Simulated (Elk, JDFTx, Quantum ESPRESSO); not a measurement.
**Bi: 3 runs at one level of theory**

```
CELL_PARAMETERS angstrom
-1.98143 1.98143 1.98143
1.98143 -1.98143 1.98143
1.98143 1.98143 -1.98143
ATOMIC_POSITIONS crystal
Bi 0.00000 0.00000 0.00000
```

This isn't the form of Bi at room conditions, which is rhombohedral.

Alike in all runs: task equation of state; functional PBEsol; k mesh 9 × 9 × 9; occupations fermi-dirac, width 0.05 eV; no spin polarisation; no spin-orbit coupling.

```json
{"program and potentials": "Quantum ESPRESSO, PseudoDojo 0.4.1 SR PBEsol standard", "plane-wave cutoff (eV)": "898", "notes": "-", "equilibrium volume (Å³/atom)": "30.08", "bulk modulus (GPa)": "60.7"}
{"program and potentials": "JDFTx, PseudoDojo-SR-PBEsol-0.4.1-standard", "plane-wave cutoff (eV)": "898", "notes": "-", "equilibrium volume (Å³/atom)": "30.08", "bulk modulus (GPa)": "60.6"}
{"program and potentials": "Elk, all-electron APW+lo, large basis", "plane-wave cutoff (eV)": "-", "notes": "-", "equilibrium volume (Å³/atom)": "30.08", "bulk modulus (GPa)": "60.4"}
```

All agree on the equilibrium volume. The bulk modulus spans 60.4 (Elk, all-electron APW+lo, large basis) to 60.7 GPa (Quantum ESPRESSO, PseudoDojo 0.4.1 SR PBEsol standard), with all-electron results at 60.4. For a metal such a mesh isn't converged, which the comparison doesn't need.

Differences between rows come from potentials, basis sets and numerical settings, since the functional is the same but for its coding. Runs on potential files found faulty are left out.

Wall time of the runs, where recorded: PBEsol equation of state in Quantum ESPRESSO, 84 s on one thread of Arm Neoverse V1. Each time covers all that its run computed. The hosts were shared with other jobs, which can slow a run. Quantum ESPRESSO was version 7.5.
